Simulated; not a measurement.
The system is SnO.

```
Sn O
1.0
     3.35500    0.00000    0.00000
     0.00000    5.67410    0.00000
     0.00000    0.00000    4.22197
Sn O
2 2
Direct
  0.50000 0.76809 0.01314
  0.00000 0.23191 0.51314
  0.50000 0.10875 0.23686
  0.00000 0.89125 0.73686
```

The cell comes from a database or a generator and needn't be the stable form of this composition.

Base run:

```yaml
Program: an electronic-structure code
Functional: r2SCAN
Potentials_or_basis: all-electron LAPW, scalar-relativistic
Cutoff: 344 eV (chosen from the basis error)
Basis_error_allowed: 0.002 eV/atom
k_mesh: 8 × 5 × 6
Occupations: fermi-dirac, width 0.05 eV
Spin: no spin polarisation
```

Its results: band gap on the k mesh 1.81 eV, indirect (least direct gap 2.39 eV); pressure -3.0 GPa; largest force 0.636 eV/Å.

Task: The run is repeated on the same cell with these changes: functional from r2SCAN to LDA. What comes out?

Result: Band gap on the k mesh 1.47 eV, indirect (least direct gap 2.07 eV); pressure -5.4 GPa; largest force 0.738 eV/Å.

r2SCAN gives the wider gap, since meta-GGAs in the generalised Kohn-Sham scheme recover part of the derivative discontinuity.

Caveats: spin-orbit coupling is left out, which moves the levels of the heavy elements; the mesh misses the band edges, which the band path finds closer together.

Wall-clock times with 4 atoms in the input: LDA band structure, 40 s; r2SCAN band structure, 43 s. They ran on 2 threads of Intel Xeon 6975P-C (Granite Rapids). Launch command: `dft run input.yaml --threads 2 --pin off --max-ram 8192MiB --backend cpu --events-out ev --progress --plain --runs-dir out`. Each time covers all that its run computed. The hosts were shared, and the program was a development build.
